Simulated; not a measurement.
# SnS (Fm-3m): notebook

The runs below take SnS through single point, with PBE.

Everything below comes from runs of the program. Logs are shortened: lines on timing, memory, paths and dates and some standing lists are left out, and cuts for length are marked.

**1. The crystal as given**

It takes space group Fm-3m (No. 225, cubic). Conventional cell: a = 5.800 Å, b = 5.800 Å, c = 5.800 Å, α = 90.00°, β = 90.00°, γ = 90.00°. Around Sn (site symmetry m-3m) lie 6 S at 2.90 Å. S (site symmetry m-3m) has 6 Sn at 2.90 Å as nearest neighbours.

Measurements of this composition are mostly on another form, of space group No. 62.

**2. Single point, PBE**

Input file input.yaml:

```yaml
crystal:
  lattice:
    - [0.0, 2.9, 2.9]
    - [2.9, 0.0, 2.9]
    - [2.9, 2.9, 0.0]
  atoms:
    - { symbol: Sn, position: [0.5, 0.5, 0.5] }
    - { symbol: S, position: [0.0, 0.0, 0.0] }
hamiltonian:
  xc: pbe
  pseudopotentials: { kind: paw }
kpoints:
  mp_grid: { grid: [8, 8, 8] }
scf:
  occupations: { method: gaussian, width: 0.024 }
output:
  forces: true
  stress: true
  eigenvalues: true
```

Potentials or basis: built-in PAW.

Launch:

```
$ dft run input.yaml --threads 2 --pin off --max-ram 5632MiB --backend cpu --events-out ev --progress --plain --runs-dir out
```

The program printed:

```text
Warning: RAYON_NUM_THREADS=2 ignored (pool sized by the plan → 2); use --threads N
Engine: dft, x86_64-unknown-linux-gnu
Pseudopotentials: kind: paw
Pseudopotential: Sn, paw, valence charge 14, recommended cutoff 420 eV (normal), Sn.paw
Pseudopotential: S, paw, valence charge 6, recommended cutoff 420 eV (normal), S.paw
Functional definition: PBE
  parameter kappa = 0.804
  parameter beta = 0.06672455060314922
  exchange = pbe_x(kappa = kappa, mu = beta*pi^2/3)
  correlation = pbe_c(beta = beta)
Crystal: 2 atoms, lattice volume = 48.778 Å³
Basis set: ecut = 420 eV, 941 PW (Γ), exchange–correlation on 60×60×60 points (8 copies of the dense FFT grid, shifted against one another)
Bands: 14, of which v1, the nominal top of the filled ones, is band 10 counted from 1 (9 counted from 0)
Symmetry: 48 space group operations
Space group: Fm-3m (ITA 225), of the structure as read, at distance tolerance 3.7e-5 Å
k-points: 29 of 512
Non-local potential: Sn, projectors of the file, l = 0: 2, l = 1: 2, l = 2: 2, l = 3: 2
Non-local potential: S, projectors of the file, l = 0: 2, l = 1: 2, l = 2: 2
PAW form: soft (Blöchl's): semilocal exchange-correlation on the pseudo side does not see the compensation charge
PAW one-centre angular grid: Sn, 590 points (default); XC on 64 Gauss nodes
PAW one-centre angular grid: S, 110 points (default); XC on 64 Gauss nodes
Initial density: superposition of atomic densities (neutral atoms: chi_scale 0, normalization atom), corrected by the library's trained network
Initial wavefunctions: pseudopotential atomic-orbital guess
Functional: x = pbe(κ = 0.804, μ = 0.2195149727645171), c = pbe(β = 0.06672455060314922)
SCF iter   1: F=—  HF=-6927.098958 eV  |F-HF|=—  |Δ(HF+E_count)|=         —  Δρ=5.27e-4  dr2=8.71e-5  ethr=1.77e-3  ⟨swp⟩=6.1  Hψ=2407  notcnv=0
preconditioner: auto → none  [insulator: Δε(μ)=0.633 eV  Ē_g=17.586 eV  σ=0.024 eV  W_gap=1.00  n_scr=14 (ndim 8)  ℏωp=23.8 eV  f_vac=0.000  D(μ)=0.00/eV (n_scr^D=0)  ε∞_Penn≈2.8]
SCF iter   2: F=—  HF=-6927.097654 eV  |F-HF|=—  |Δ(HF+E_count)|=   1.30e-3  Δρ=3.85e-4  dr2=6.07e-5  ethr=4.35e-7  ⟨swp⟩=3.0  Hψ=1032  notcnv=0
SCF iter   3: F=—  HF=-6927.097662 eV  |F-HF|=—  |Δ(HF+E_count)|=   8.52e-6  Δρ=1.62e-4  dr2=1.02e-5  ethr=3.03e-7  ⟨swp⟩=2.0  Hψ=659  notcnv=0
SCF iter   4: F=—  HF=-6927.097677 eV  |F-HF|=—  |Δ(HF+E_count)|=   1.50e-5  Δρ=5.94e-5  dr2=1.72e-6  ethr=5.11e-8  ⟨swp⟩=2.0  Hψ=696  notcnv=0
SCF iter   5: F=—  HF=-6927.097676 eV  |F-HF|=—  |Δ(HF+E_count)|=   1.07e-6  Δρ=1.75e-5  dr2=1.68e-7  ethr=8.61e-9  ⟨swp⟩=2.1  Hψ=606  notcnv=0
SCF iter   6: F=-6927.097676 eV  HF=-6927.097676 eV  |F-HF|=2.50e-8  |Δ(HF+E_count)|=   1.03e-7  Δρ=5.97e-6  dr2=1.98e-8  ethr=5.00e-10  ⟨swp⟩=4.8  Hψ=1561  notcnv=0
SCF 1 converged in 6 iterations: F = -6927.097676 eV  dr2 = 1.98e-8
SCF converged after 6 iterations
Free energy (F): -6927.097676 eV
Harris-Foulkes:  -6927.097676 eV  (|F-HF|=2.50e-8)
Internal energy: -6927.097676 eV  (E = F + TS)
E sigma→0 (E₀):  -6927.097676 eV
Fermi energy:    8.998511 eV
--- Per-component energies (eV) ---
  E_band       = -100.815758
  E_kinetic    = 291.125557
  E_local      = -1056.373869  (includes V_loc(G=0)·N_el)
  E_nonlocal   = -4.355763
  E_hartree    = 603.190390
  E_xc         = -480.567718
  E_vxc        = -184.141575  (∫ρ·V_xc dr)
  E_paw        = -4732.448429  (= ΣΔE_a)
  E_vpaw       = -353.444059  (= ΣTr[D̂ρ^β])
  E_aug_tail   = 0.000001  (compensation charges beyond the density's cutoff)
  E_ewald      = -1547.667846
  E_smearing   = -0.000000  (= −TS)
  E_closure    = 0.000000  (closes the sum)
  Σ components = -6927.097676   (vs F -6927.097676, Δ=0.00e0)
--- Forces (eV/Å), atoms counted from 1 ---
  atom   1  Sn     0.00000000    -0.00000000    -0.00000000
  atom   2  S     -0.00000000     0.00000000     0.00000000
  max |Σ_I F_I| component: 3.68e-29 eV/Å
--- Stress (GPa, compression-positive) ---
        1.301193      -0.000000       0.000000
        0.000000       1.301193       0.000000
        0.000000      -0.000000       1.301193
  P = ⅓ Tr σ = 1.3012 GPa (13.012 kbar)
--- Band table (eV; the first three rows and the last of 29) ---
  k-point 0: bands = ["-12.9798", "-12.9798", "-12.9798", "-12.9711", "-12.9711", "-5.3480", "3.8504", "6.0701", "6.0701", "6.0701", "13.4961", "13.4961", "13.4961", "14.6020"]
  k-point 1: bands = ["-12.9793", "-12.9783", "-12.9783", "-12.9713", "-12.9713", "-5.2222", "3.1242", "6.0885", "6.0885", "6.6781", "12.4080", "12.6123", "12.6123", "14.7853"]
  k-point 2: bands = ["-12.9793", "-12.9793", "-12.9781", "-12.9672", "-12.9672", "-4.8794", "1.8925", "6.1488", "6.1488", "7.5784", "10.9726", "11.3565", "11.3565", "15.0981"]
  k-point 28: bands = ["-12.9977", "-12.9720", "-12.9720", "-12.9688", "-12.9535", "-3.8645", "1.7168", "3.6050", "3.6050", "7.6000", "10.4288", "13.1008", "13.1008", "16.3269"]
```

Wall time 0.45 s (2 threads of Intel Xeon 6975P-C (Granite Rapids), shared host); peak memory 0.35 GiB.

What came out:

| Item | Value |
| --- | --- |
| Free energy | -6927.0977 eV |
| Pressure | 1.3 GPa |
| Band gap on the k mesh | 0.63 eV, direct |

Caveat: spin-orbit coupling is left out, which moves the levels of the heavy elements.

**3. Single point, PBE**

input.yaml, as its differences from that of step 2:

```diff
@@ -14,3 +14,3 @@
 scf:
-  occupations: { method: gaussian, width: 0.024 }
+  occupations: { method: gaussian, width: 0.025 }
 output:
@@ -19 +19,5 @@
   eigenvalues: true
+  write_density: true
+  write_potential: true
+  elf: true
+  volumetric_format: npy
```

Potentials or basis: built-in PAW.

Launch:

```
$ dft run input.yaml --threads 2 --pin off --max-ram 5632MiB --backend cpu --events-out ev --progress --plain --runs-dir out
```

Run time: 0.55 s. Hardware: 2 threads of Intel Xeon 6975P-C (Granite Rapids), shared host; peak memory 0.35 GiB.

The run converged. Its results:

```
Free energy            : -6927.0977 eV
Pressure               : 1.3 GPa
Band gap on the k mesh : 0.63 eV, direct
```

Levels at points of the mesh, in eV from the valence-band top:
```
             k point  band 7  band 8  band 9  band 10  band 11  band 12  band 13  band 14
  (0.00, 0.00, 0.00)   -4.83   -2.61   -2.61    -2.61     4.81     4.81     4.81     5.92
 (0.00, 0.00, -0.50)   -8.28   -2.40   -2.40     0.00     0.63     1.43     1.43     8.31
(0.00, -0.50, -0.50)   -5.87   -5.86   -4.00    -4.00     3.01     5.45     5.45     5.52
```

Caveat: spin-orbit coupling is left out, which moves the levels of the heavy elements. A k mesh can miss the band edges.

**4. Single point, PBE**

input.yaml, as its differences from that of step 3:

```diff
@@ -14,3 +14,3 @@
 scf:
-  occupations: { method: gaussian, width: 0.025 }
+  occupations: { method: gaussian, width: 0.026 }
 output:
```

Launch:

```
$ dft run input.yaml --threads 2 --pin off --max-ram 5632MiB --backend cpu --events-out ev --progress --plain --runs-dir out
```

Wall time 0.57 s (2 threads of Intel Xeon 6975P-C (Granite Rapids), shared host); peak memory 0.34 GiB.

Results (log left out):

```yaml
Free_energy: -6927.0977 eV
Pressure: 1.3 GPa
Band_gap_on_the_k_mesh: 0.63 eV, direct
```

Levels at points of the mesh, in eV from the valence-band top:
```tsv
k point	band 6	band 7	band 8	band 9	band 10	band 11	band 12	band 13	band 14
(0.00, 0.00, 0.00)	-14.03	-4.83	-2.61	-2.61	-2.61	4.81	4.81	4.81	5.92
(0.00, 0.00, -0.50)	-12.92	-8.28	-2.40	-2.40	0.00	0.63	1.43	1.43	8.31
(0.00, -0.50, -0.50)	-12.58	-5.87	-5.86	-4.00	-4.00	3.01	5.45	5.45	5.52
```

Caveat: spin-orbit coupling is left out, which moves the levels of the heavy elements.

**5. Overview**

```csv
smearing,gap on the mesh (eV),pressure (GPa)
gaussian 0.024 eV,0.63,1.3
gaussian 0.025 eV,0.63,1.3
gaussian 0.026 eV,0.63,1.3
```

Alike in all rows: task single point; level PBE; potentials or basis built-in PAW; no spin polarisation; cell as given; k mesh 8 × 8 × 8; cutoff (eV) 420.

On the cell as given the gap runs from 0.63 eV (PBE) to 0.63 eV (PBE).

Caveats: spin-orbit coupling is left out, which moves the levels of the heavy elements.

Absolute energies hang on the potentials; compare differences alone.
